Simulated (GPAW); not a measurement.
Au:

```xyz
2
Lattice="2.9000 0.0000 0.0000 -1.4500 2.5115 0.0000 0.0000 0.0000 4.8800" Properties=species:S:1:pos:R:3 pbc="T T T"
Au    1.4500    0.8372    1.2200
Au    0.0000    1.6743    3.6600
```

This isn't the form of Au at room conditions, which is fcc.

```yaml
Program: GPAW 26.7.0
Task: relaxation of cell and atoms
Functional: PBEsol
Potentials_or_basis: PAW data sets generated in the run's folder for this functional
Cutoff: 600 eV
Basis: pw
k_mesh: 8 × 8 × 4
Occupations: fermi-dirac, width 0.05 eV
Spin: no spin polarisation
```

At the start: pressure -3.6 GPa; volume 17.77 Å³/atom.

**Question.** How do energy, volume and symmetry change on relaxing?

**Answer.** Over 9 steps the energy falls by 7.9 meV/atom and the volume is 17.35 Å³/atom (-2.3 %); space group P6_3/mmc (No. 194, to 0.05 Å).

Step by step:
```csv
step,energy change (eV),largest force (eV/Å),pressure (GPa),volume (Å³)
1,0.0000,0.0000,-3.55,35.54
2,-0.0054,0.0000,-2.33,35.24
3,-0.0096,0.0000,0.19,34.68
4,-0.0098,0.0000,0.12,34.69
5,0.0848,0.0005,-2.81,36.21
6,-0.0145,0.0000,-0.67,34.84
7,-0.0155,0.0000,-0.79,34.87
8,-0.0158,0.0001,-0.52,34.82
9,-0.0159,0.0002,-0.02,34.71
```

Final structure:
```xyz
2
Lattice="2.9122 0.0000 0.0000 -1.4561 2.5221 0.0000 0.0000 0.0000 4.7256" Properties=species:S:1:pos:R:3 pbc="T T T"
Au    1.4561    0.8407    1.1814
Au    0.0000    1.6814    3.5442
```

Caveat: with this Au data set, volumes or pressures lay over 1.5 % or 2 GPa off other programs in two to four cells of ten; the real-space grid changes only in steps as the cell moves.

Run time: the PBEsol cell relaxation behind this (2 atoms in its input) took 2.2 min of wall time on one thread of Arm Neoverse V2. The host was shared with other jobs, which can slow a run.
